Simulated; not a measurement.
The system is CrAgO2.

```
CELL_PARAMETERS angstrom
1.49250 0.86170 6.17000
-1.49250 0.86170 6.17000
0.00000 -1.72339 6.17000
ATOMIC_POSITIONS crystal
Ag 0.00000 0.00000 0.00000
Cr 0.50000 0.50000 0.50000
O 0.88810 0.88810 0.88810
O 0.11190 0.11190 0.11190
```

Base run:

* Program: an electronic-structure code
* Functional: PBEsol
* Potentials or basis: built-in PAW
* Cutoff: 420 eV
* Density cutoff: 1680 eV
* k mesh: 10 × 10 × 10
* Occupations: fermi-dirac, width 0.05 eV
* Spin: collinear spin, ferromagnetic start
* Starting moments: [0.0, 3.0, 0.0, 0.0] μB

Its results: band gap on the k mesh 0.50 eV, indirect (least direct gap 0.81 eV); pressure -3.4 GPa; net moment 3.00 μB per cell; site moments Ag +0.02; Cr +2.40; O +0.00 μB; largest force 0.667 eV/Å.

**Question.** The run is repeated on the same cell with these changes: functional from PBEsol to r2SCAN; cutoff from 420 eV to 500 eV; density cutoff from 1680 eV to 2000 eV. What comes out?

**Answer.** Band gap on the k mesh 1.43 eV, indirect (least direct gap 1.88 eV); pressure 0.3 GPa; net moment 3.00 μB per cell; site moments Ag +0.01; Cr +2.45; O +0.01 μB; largest force 0.573 eV/Å.

r2SCAN gives the wider gap, since meta-GGAs in the generalised Kohn-Sham scheme recover part of the derivative discontinuity.

Caveats: a cell with one magnetic atom can't hold antiferromagnetic order, which such compounds often take; the PAW data sets come from PBE, with cores solved anew for the run's functional, which leaves a small shift of forces and pressure; the magnetic or orbital state may not be the lowest (some runs).

Not every run made on this cell is shown here.

Wall time of the runs with 4 atoms in the input: PBEsol band structure, 13 s; r2SCAN band structure, 31 s. They ran on 2 threads of AMD EPYC 7R43 (Zen 3). Launch command: `dft run input.yaml --threads 2 --pin off --max-ram 5632MiB --backend cpu --events-out ev --progress --plain --runs-dir out`. This isn't a like-for-like benchmark. The hosts were shared, so the times are rough. The program was a development build.
